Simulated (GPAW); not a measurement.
Runs of GPAW 26.7.0 on NbRh. Symmetry: P4/mmm, No. 123, tetragonal system. Conventional cell: a = 2.842 Å, b = 2.842 Å, c = 3.809 Å, α = 90.00°, β = 90.00°, γ = 90.00°. Rh (site symmetry 4/mmm) has 8 Nb at 2.77 Å and 4 Rh at 2.84 Å as nearest neighbours. Around Nb (site symmetry 4/mmm) lie 8 Rh at 2.77 Å and 4 Nb at 2.84 Å. 

```csv
task,level,potentials or basis,cell,k mesh,band path,band points,gap on the mesh (eV),pressure (GPa)
single point,PBEsol,"PAW data sets generated in the run's folder for this functional, pw",as given,9 × 9 × 7,-,-,none,(a)
single point,PBEsol,"PAW data sets generated in the run's folder for this functional, pw","atoms moved at random, drawn with an rms of 0.05 Å",9 × 9 × 7,-,-,none,-0.2
band structure,PBEsol,"PAW data sets generated in the run's folder for this functional, pw",as given,8 × 8 × 6,"GXMGZRAZ,XR,MA",80,-,-0.7
band structure,LDA,"the program's PAW data sets (release 1.2.1) made for this functional, pw",as given,8 × 8 × 6,"GXMGZRAZ,XR,MA",80,-,-6.1
```

Alike in all rows: no spin polarisation; cutoff (eV) 600; smearing fermi-dirac 0.05 eV.

Task: Estimate the missing entries.

Result: (a) -0.8.

A k mesh can miss the band edges, and the runs leave out spin-orbit coupling on Nb, Rh.

A gap of «none» marks a metal or a gap under the smearing width.

Runs at the PBE level aren't shown here.

Wall time of the runs with 2 atoms in the input: LDA band structure, 56 s; PBEsol band structure, 61 s; PBEsol single point (2 runs), 36 s to 2.6 min each. They ran on one thread of Arm Neoverse V2. Each time covers all that its run computed. The hosts were shared with other jobs.
